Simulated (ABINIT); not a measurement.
B2Ru:

```
Ru B
1.0
     2.86500    0.00000    0.00000
     0.00000    4.64500    0.00000
     0.00000    0.00000    4.04500
Ru B
2 4
Direct
  0.50000 0.50000 0.15080
  0.00000 0.00000 0.84920
  0.50000 0.69100 0.63900
  0.50000 0.30900 0.63900
  0.00000 0.19100 0.36100
  0.00000 0.80900 0.36100
```

```yaml
Program: ABINIT 10.8.3 (patched build)
Task: relaxation of cell and atoms
Functional: PBEsol
Potentials_or_basis: JTH PAW PBE v2.0
Cutoff: 408 eV
k_mesh: 6 × 4 × 5
Occupations: fermi-dirac, width 0.05 eV
Spin: no spin polarisation
```

At the start: pressure -4.1 GPa; volume 8.97 Å³/atom.

**Question.** Where does the relaxation end?

**Answer.** Over 12 steps the energy falls by 5.0 meV/atom and the volume is 8.85 Å³/atom (-1.3 %); space group Pmmn (No. 59, to 0.05 Å).

Step by step:
```csv
step,energy change (eV),largest force (eV/Å),pressure (GPa),volume (Å³)
1,0.0000,0.4481,-4.06,53.83
2,-0.0195,0.3184,-0.20,53.16
3,-0.0258,0.1651,0.81,52.98
4,-0.0278,0.0806,0.46,53.04
5,-0.0289,0.0561,0.00,53.13
6,-0.0297,0.0524,-0.26,53.18
7,-0.0300,0.0382,-0.21,53.18
8,-0.0302,0.0197,-0.07,53.15
9,-0.0302,0.0086,0.00,53.14
10,-0.0302,0.0063,0.02,53.13
11,-0.0302,0.0038,0.02,53.13
12,-0.0302,0.0024,0.00,53.13
```

Final structure:
```xyz
6
Lattice="2.8480 0.0000 0.0000 0.0000 4.6295 0.0000 0.0000 0.0000 4.0296" Properties=species:S:1:pos:R:3 pbc="T T T"
Ru    1.4240    2.3148    0.6093
Ru    0.0000    0.0000    3.4204
B     1.4240    3.2206    2.5685
B     1.4240    1.4089    2.5685
B     0.0000    0.9059    1.4611
B     0.0000    3.7237    1.4611
```

Caveat: the k mesh is coarse (spacing up to 0.37 Å⁻¹), so the values aren't converged; the PAW data sets were made with another functional, which shifts forces and pressure a little; the atomic spheres overlap.

Cost: the PBEsol cell relaxation behind this (6 atoms in its input) took 9 min on one thread of Arm Neoverse V2. The command was `abinit run.abi > log 2>&1`. The host was shared with other jobs.
